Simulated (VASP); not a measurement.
# TePtSe (P3m1) in VASP: further runs, part 2 of 2

VASP 6.6.1. Earlier steps stand in the parts before.

## (3) Single point, PBEsol+U, collinear spin, ferromagnetic start

INCAR

```
PREC = Accurate ; ENCUT = 520
EDIFF = 1E-7 ; ISMEAR = 0
SIGMA = 0.05 ; LREAL = F
LASPH = T ; NELM = 100
ALGO = Fast ; ISIF = 2
LWAVE = F ; LCHARG = F
ISPIN = 2 ; MAGMOM = 0.5 0 0
LORBIT = 11 ; LMAXMIX = 4
LDAU = T ; LDAUTYPE = 2
LDAUL = 2 -1 -1 ; LDAUU = 6 0 0
LDAUJ = 0 0 0 ; LDAUPRINT = 1
GGA = PS
```

KPOINTS

```
Automatic mesh
0
Gamma
  6 6 4
```

POSCAR

```
TePtSe
1.0
    3.9076679000      0.0000000000      0.0000000000
   -1.9538339500      3.3841396700      0.0000000000
    0.0000000000      0.0000000000      5.3424151500
Pt Se Te
1 1 1
Direct
    0.3333333333      0.6666666667      0.9924856600
    0.6666666667      0.3333333333      0.7548986700
    0.0000000000      0.0000000000      0.2526146700
```

Potentials or basis: VASP PAW PBE potentials, release 64 (Pt, Se, Te).

Run with:

```sh
$ cat potpaw_PBE.64/Pt/POTCAR potpaw_PBE.64/Se/POTCAR potpaw_PBE.64/Te/POTCAR > POTCAR
$ mpirun -np 1 vasp_std > vasp.out
```

OUTCAR:

```text
PREC = Accurate
   ENCUT = 520
   EDIFF = 1E-7
   ISMEAR = 0
   LREAL = F
   LASPH = T
   NELM = 100
   ISIF = 2
   ISPIN = 2
   LORBIT = 11
   GGA = PS

 ion  position               nearest neighbor table
   1  0.333  0.667  0.992-   2 2.59   2 2.59   2 2.59   3 2.65   3 2.65   3 2.65
   2  0.667  0.333  0.755-   1 2.59   1 2.59   1 2.59
   3  0.000  0.000  0.253-   1 2.65   1 2.65   1 2.65

  LATTYP: Found a hexagonal cell.
 ALAT       =     3.9076679000
 C/A-ratio  =     1.3671620226

  Lattice vectors:

 A1 = (   3.9076679000,   0.0000000000,   0.0000000000)
 A2 = (  -1.9538339500,   3.3841396700,   0.0000000000)
 A3 = (   0.0000000000,   0.0000000000,   5.3424151500)

Analysis of symmetry for initial positions (statically):
=====================================================================
 Subroutine PRICEL returns:
 Original cell was already a primitive cell.

 Routine SETGRP: Setting up the symmetry group for a
 hexagonal supercell.

[... 1096 lines left out ...]

------------------------ aborting loop because EDIFF is reached ----------------------------------------

  FORCE on cell =-STRESS in cart. coord.  units (eV):
  Direction    XX          YY          ZZ          XY          YZ          ZX
  --------------------------------------------------------------------------------------
  -------------------------------------------------------------------------------------
  Total       -2.4714742     -2.4714742     -2.4803188      0.0000000      0.0000000      0.0000000
  in kB      -56.0483860    -56.0483860    -56.2489644      0.0000000      0.0000000      0.0000000
  external PRESSURE =     -56.1152455 kB  Pullay stress =       0.0000000 kB

 VOLUME and BASIS-vectors are now :
 -----------------------------------------------------------------------------
  energy-cutoff  :      520.00
  volume of cell :       70.65
      direct lattice vectors                 reciprocal lattice vectors
     3.907667900  0.000000000  0.000000000     0.255907110  0.147748039  0.000000000
    -1.953833950  3.384139670  0.000000000     0.000000000  0.295496078  0.000000000
     0.000000000  0.000000000  5.342415150     0.000000000  0.000000000  0.187181260

 POSITION                                       TOTAL-FORCE (eV/Angst)
 -----------------------------------------------------------------------------------
     -0.00000      2.25609      5.30227        -0.000000      0.000000      0.012820
      1.95383      1.12805      4.03298         0.000000      0.000000      0.281584
      0.00000      0.00000      1.34957         0.000000     -0.000000     -0.294405
 -----------------------------------------------------------------------------------
    total drift:                                0.000000      0.000000     -0.000200

  FREE ENERGIE OF THE ION-ELECTRON SYSTEM (eV)
  ---------------------------------------------------
  free  energy   TOTEN  =       -11.6139036074 eV

  energy  without entropy=      -11.6121823513  energy(sigma->0) =      -11.61304298

 total charge

# of ion       s       p       d       tot
------------------------------------------
    1        0.617   0.593   8.583   9.794
    2        1.486   2.181   0.047   3.715
    3        1.404   1.824   0.063   3.291
--------------------------------------------------
tot          3.508   4.598   8.694  16.800

 magnetization (x)

# of ion       s       p       d       tot
------------------------------------------
    1        0.000  -0.000   0.000   0.000
    2       -0.000  -0.000  -0.000  -0.000
    3        0.000  -0.000  -0.000  -0.000
--------------------------------------------------
tot          0.000  -0.000   0.000   0.000
```

OSZICAR:

```text
N       E                     dE             d eps       ncg     rms          rms(c)
DAV:   1     0.114285741929E+03    0.11429E+03   -0.95307E+03  1440   0.124E+03
DAV:   2    -0.703325366988E+01   -0.12132E+03   -0.11885E+03  1832   0.221E+02
DAV:   3    -0.116217011856E+02   -0.45884E+01   -0.45594E+01  1804   0.475E+01
DAV:   4    -0.116640520375E+02   -0.42351E-01   -0.42348E-01  1926   0.486E+00
DAV:   5    -0.116645328174E+02   -0.48078E-03   -0.48078E-03  1874   0.430E-01    0.159E+01
RMM:   6    -0.115817291240E+02    0.82804E-01   -0.52067E-01  1460   0.506E+00    0.836E+00
RMM:   7    -0.115927899742E+02   -0.11061E-01   -0.19739E-01  1473   0.308E+00    0.290E+00
RMM:   8    -0.116071423527E+02   -0.14352E-01   -0.60893E-02  1573   0.194E+00    0.826E-01
RMM:   9    -0.116107160634E+02   -0.35737E-02   -0.94907E-03  1615   0.765E-01    0.472E-01
RMM:  10    -0.116130596736E+02   -0.23436E-02   -0.41510E-03  1579   0.575E-01    0.197E-01
RMM:  11    -0.116138361988E+02   -0.77653E-03   -0.17590E-03  1599   0.380E-01    0.919E-02
RMM:  12    -0.116138703090E+02   -0.34110E-04   -0.16100E-04  1639   0.116E-01    0.618E-02
RMM:  13    -0.116139014865E+02   -0.31177E-04   -0.12569E-04  1569   0.945E-02    0.184E-02
RMM:  14    -0.116139029165E+02   -0.14299E-05   -0.16969E-05  1623   0.345E-02    0.844E-03
RMM:  15    -0.116139033855E+02   -0.46903E-06   -0.36955E-06  1688   0.153E-02    0.434E-03
RMM:  16    -0.116139035863E+02   -0.20080E-06   -0.96584E-07  1544   0.798E-03    0.156E-03
RMM:  17    -0.116139036074E+02   -0.21151E-07   -0.19969E-07   992   0.338E-03
   1 F= -.11613904E+02 E0= -.11613043E+02  d E =-.172126E-02  mag=     0.0000
```

stdout:

```text
POSCAR found type information on POSCAR PtSeTe
 POSCAR found :  3 types and       3 ions
 scaLAPACK will be used
 -----------------------------------------------------------------------------
|                                                                             |
|                                                                             |
|     You enforced a specific xc type in the INCAR file but a different       |
|     I HOPE YOU KNOW WHAT YOU ARE DOING!                                     |
|                                                                             |
 -----------------------------------------------------------------------------

 LDA part: xc-table for (Slater+PW92), standard interpolation
 POSCAR, INCAR and KPOINTS ok, starting setup
 FFT: planning ... GRIDC
 FFT: planning ... GRID_SOFT
 FFT: planning ... GRID
 WAVECAR not read
 entering main loop
```

Wall time 39 s (1 thread of AMD EPYC 9R45 (Zen 5), shared host); peak memory 0.21 GiB.

Results:

* Free energy: -11.6139 eV
* Pressure: -5.6 GPa
* Largest force: 0.294 eV/Å
* Band gap on the k mesh: none (metal or under the smearing width)
* Net moment: 0.00 μB per cell
* Valence electrons inside the program's atomic spheres: Pt 9.79; Se 3.71; Te 3.29

Forces on the atoms (eV/Å):
```
Pt   0.000  0.000  0.013
Se   0.000  0.000  0.282
Te   0.000  0.000 -0.294
```

Levels at points of the mesh, in eV from the Fermi level:
Spin up:
| k point | band 8 | band 9 | band 10 | band 11 | band 12 | band 13 | band 14 | band 15 |
| --- | --- | --- | --- | --- | --- | --- | --- | --- |
| (0.00, 0.00, 0.00) | -3.40 | -0.56 | -0.56 | 0.84 | 1.33 | 1.33 | 3.24 | 4.50 |
| (0.50, 0.00, 0.00) | -3.69 | -3.36 | -3.14 | -2.98 | 0.29 | 2.16 | 4.00 | 5.65 |
| (0.00, 0.00, 0.50) | -2.58 | -1.80 | -0.98 | -0.98 | 2.11 | 2.11 | 4.67 | 5.92 |
| (0.50, 0.00, 0.50) | -4.46 | -3.95 | -2.29 | -0.96 | 0.77 | 1.23 | 4.03 | 4.59 |
Spin down:
| k point | band 7 | band 8 | band 9 | band 10 | band 11 | band 12 | band 13 | band 14 | band 15 |
| --- | --- | --- | --- | --- | --- | --- | --- | --- | --- |
| (0.00, 0.00, 0.00) | -4.99 | -3.40 | -0.56 | -0.56 | 0.84 | 1.33 | 1.33 | 3.24 | 4.50 |
| (0.50, 0.00, 0.00) | -4.56 | -3.69 | -3.36 | -3.14 | -2.98 | 0.29 | 2.16 | 4.00 | 5.65 |
| (0.00, 0.00, 0.50) | -5.01 | -2.58 | -1.80 | -0.98 | -0.98 | 2.11 | 2.11 | 4.67 | 5.92 |
| (0.50, 0.00, 0.50) | -4.82 | -4.46 | -3.95 | -2.29 | -0.96 | 0.77 | 1.23 | 4.03 | 4.59 |

Eigenvalues of the final occupation matrices:
| site | spin | trace | eigenvalues |
| --- | --- | --- | --- |
| site 1 d | 1 | 4.33 | 0.76 0.76 0.94 0.94 0.94 |
| site 1 d | 2 | 4.33 | 0.76 0.76 0.94 0.94 0.94 |

Caveat: the PAW data sets were made with another functional, which shifts forces and pressure a little.

## (4) Single point, PBEsol+U, collinear spin, random start

INCAR

```
SYSTEM = TePtSe
PREC = Accurate
ENCUT = 520
EDIFF = 1E-7
ISMEAR = 0
SIGMA = 0.05
LREAL = .FALSE.
LASPH = .TRUE.
NELM = 100
ALGO = Fast
ISIF = 2
LWAVE = .FALSE.
LCHARG = .TRUE.
ISPIN = 2
MAGMOM = 0.13 0 0
LORBIT = 11
LMAXMIX = 4
LDAU = .TRUE.
LDAUTYPE = 2
LDAUL = 2 -1 -1
LDAUU = 6 0 0
LDAUJ = 0 0 0
LDAUPRINT = 1
GGA = PS
LELF = .TRUE.
LVHAR = .TRUE.
```

KPOINTS

```
Automatic mesh
0
G
  6 6 4
  0 0 0
```

POSCAR is that of step 3.

Run with:

```sh
$ cat potpaw_PBE.64/Pt/POTCAR potpaw_PBE.64/Se/POTCAR potpaw_PBE.64/Te/POTCAR > POTCAR
$ mpirun -np 1 vasp_std > vasp.out
```

Wall time 38 s (1 thread of AMD EPYC 9R45 (Zen 5), shared host); peak memory 0.21 GiB.

Results (log left out):

```yaml
Free_energy: -11.6139 eV
Pressure: -5.6 GPa
Largest_force: 0.294 eV/Å
Band_gap_on_the_k_mesh: none (metal or under the smearing width)
Net_moment: 0.00 μB per cell
Valence_electrons_inside_the_program's_atomic_spheres: Pt 9.79; Se 3.71; Te 3.29
```

Forces in eV/Å, atoms in the order of the input:
```
Pt   0.000  0.000  0.013
Se   0.000  0.000  0.281
Te   0.000  0.000 -0.294
```

Levels at points of the mesh, in eV from the Fermi level:
Spin up:
```
           k point  band 7  band 8  band 9  band 10  band 11  band 12  band 13  band 14  band 15
(0.00, 0.00, 0.00)   -4.99   -3.40   -0.56    -0.56     0.84     1.33     1.33     3.24     4.50
(0.50, 0.00, 0.00)   -4.56   -3.69   -3.36    -3.14    -2.98     0.29     2.16     4.00     5.65
(0.00, 0.00, 0.50)   -5.01   -2.58   -1.80    -0.98    -0.98     2.11     2.11     4.67     5.92
(0.50, 0.00, 0.50)   -4.82   -4.46   -3.95    -2.29    -0.96     0.77     1.23     4.03     4.59
```
Spin down:
```tsv
k point	band 8	band 9	band 10	band 11	band 12	band 13	band 14	band 15
(0.00, 0.00, 0.00)	-3.40	-0.56	-0.56	0.84	1.33	1.33	3.24	4.50
(0.50, 0.00, 0.00)	-3.69	-3.36	-3.14	-2.98	0.29	2.16	4.00	5.65
(0.00, 0.00, 0.50)	-2.58	-1.80	-0.98	-0.98	2.11	2.11	4.67	5.92
(0.50, 0.00, 0.50)	-4.46	-3.95	-2.29	-0.96	0.77	1.23	4.03	4.59
```

Eigenvalues of the final occupation matrices:
| site | spin | trace | eigenvalues |
| --- | --- | --- | --- |
| site 1 d | 1 | 4.33 | 0.76 0.76 0.94 0.94 0.94 |
| site 1 d | 2 | 4.33 | 0.76 0.76 0.94 0.94 0.94 |

Caveat: the PAW data sets were made with another functional, which shifts forces and pressure a little.

## (5) The runs side by side

| spin | further INCAR settings | gap on the mesh (eV) | pressure (GPa) | moment (μB) | largest force (eV/Å) |
| --- | --- | --- | --- | --- | --- |
| collinear, ferromagnetic start | ALGO = Normal; EDIFF = 1e-07 | none | -5.6 | 0.00 | 0.29 |
| collinear, ferromagnetic start | ALGO = Fast; EDIFF = 1e-07 | none | -5.6 | 0.00 | 0.29 |
| collinear, random start | ALGO = Fast; EDIFF = 1e-07 | none | -5.6 | 0.00 | 0.29 |

Alike in all rows: task single point; level PBEsol+U; potentials or basis VASP PAW PBE potentials, release 64 (Pt, Se, Te); Pt d U = 6 eV; cell as given; k mesh 6 × 6 × 4; cutoff (eV) 520; smearing gaussian 0.05 eV.

Every run on the cell as given and a fine mesh finds a metal.

Caveats: the PAW data sets were made with another functional, which shifts forces and pressure a little.

Total energies depend on the potentials used, so only differences within one code and one set of settings carry meaning.
